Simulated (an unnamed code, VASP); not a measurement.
One calculation of Al, two programs

The input POSCAR:

```
Al
1.0
    0.0000000000      2.0248050000      2.0248050000
    2.0248050000      0.0000000000      2.0248050000
    2.0248050000      2.0248050000      0.0000000000
Al
1
Direct
    0.0000000000      0.0000000000      0.0000000000
```

The input INCAR.step1:

```
SYSTEM = Al
PREC = Accurate ; ENCUT = 600
EDIFF = 1E-5 ; ISMEAR = -1
SIGMA = 0.05 ; LREAL = .FALSE.
LASPH = .TRUE. ; NELM = 80
ALGO = Normal ; LWAVE = .TRUE.
LCHARG = .FALSE. ; GGA = PE
```

The input INCAR.step2:

```
SYSTEM = Al
PREC = Accurate ; ENCUT = 600
EDIFF = 1E-6 ; ISMEAR = -1
SIGMA = 0.05 ; LREAL = .FALSE.
LASPH = .TRUE. ; NELM = 80
ALGO = Normal ; ISIF = 3
LWAVE = .FALSE. ; LCHARG = .FALSE.
GGA = PE ; LHFCALC = .TRUE.
AEXX = 1.0 ; ALDAC = 0.0
AGGAC = 0.0 ; PRECFOCK = Fast
HFRCUT = -1 ; IBRION = 2
NSW = 40 ; EDIFFG = -0.005
ISTART = 1
```

KPOINTS

```
regular mesh
0
G
  6 6 6
  0 0 0
```

input.yaml

```yaml
crystal:
  lattice:
    - [0.0, 2.024805, 2.024805]
    - [2.024805, 0.0, 2.024805]
    - [2.024805, 2.024805, 0.0]
  atoms:
    - { symbol: Al, position: [0.0, 0.0, 0.0] }
hamiltonian:
  xc: hf
  pseudopotentials: { kind: paw }
kpoints:
  mp_grid: { grid: [6, 6, 6] }
scf:
  occupations: { method: fermi_dirac, width: 0.05 }
output:
  forces: true
  stress: true
  write_density: true
  write_potential: true
  elf: true
  volumetric_format: npy
relax:
  f_tol: 0.01
  max_steps: 40
  cell: { stress_tol: 0.05 }
```

Alike in both runs: task relaxation of cell and atoms; functional HF; k mesh 6 × 6 × 6; occupations fermi-dirac, width 0.05 eV; no spin polarisation.

```csv
,VASP,unnamed code
version,VASP 6.6.1,unnamed code
potentials or method,"VASP PAW PBE potentials, release 64 (Al)",unnamed-code PAW
plane-wave cutoff (eV),600,420
valence electrons in the cell,3,3
```

The unnamed code gave:

```
gap on the k mesh at the Fermi level, each at its own relaxed structure (eV) : none
relaxed volume (Å³/atom)                                                     : 17.62
relaxed cell length with the largest relative difference (Å)                 : 2.921
energy change over the relaxation (meV/atom)                                 : -14
```

Question: Estimate VASP's values.

Answer: gap on the k mesh at the Fermi level, each at its own relaxed structure (eV): none; relaxed volume (Å³/atom): 20.50; relaxed cell length with the largest relative difference (Å): 3.072; energy change over the relaxation (meV/atom): -116.

A gap of «none» marks a metal or a gap that the smearing closes. One of these differences is far larger than is usual between the two programs; its cause wasn't traced.

Caveats: the k mesh is coarse (spacing up to 0.45 Å⁻¹), so the values aren't converged, least of all with exact exchange; the volume moved by over 15 % (VASP); the PAW data sets were made with another functional, which shifts forces and pressure a little (VASP); the volume moved by +23 % from the deposited cell, more than functionals usually miss (VASP); the plane-wave basis is chosen anew once the cell has moved, so the energies of steps on either side of that aren't comparable (unnamed code); the PAW data sets come from PBE, with cores solved anew for the run's functional, which leaves a small shift of forces and pressure (unnamed code). Zero-point motion and thermal expansion aren't in these numbers.

How long it took:

|  | VASP | unnamed code |
| --- | --- | --- |
| wall time | not given | 11 s |
| run on | 1 core | 2 threads |
| processor | AMD EPYC 7571 | Arm Neoverse V1 |
| launch command | `mpirun -np 1 vasp_std > vasp.out` | `dft run input.yaml --threads 2 --pin off --max-ram 5632MiB --backend cpu --events-out ev --progress --plain --runs-dir out` |

Each time is that of a single run on a host shared with other jobs, which can slow it. The unnamed code's time covers its whole relaxation, of 5 steps. The unnamed code was a development build. These times show the scale of the cost.
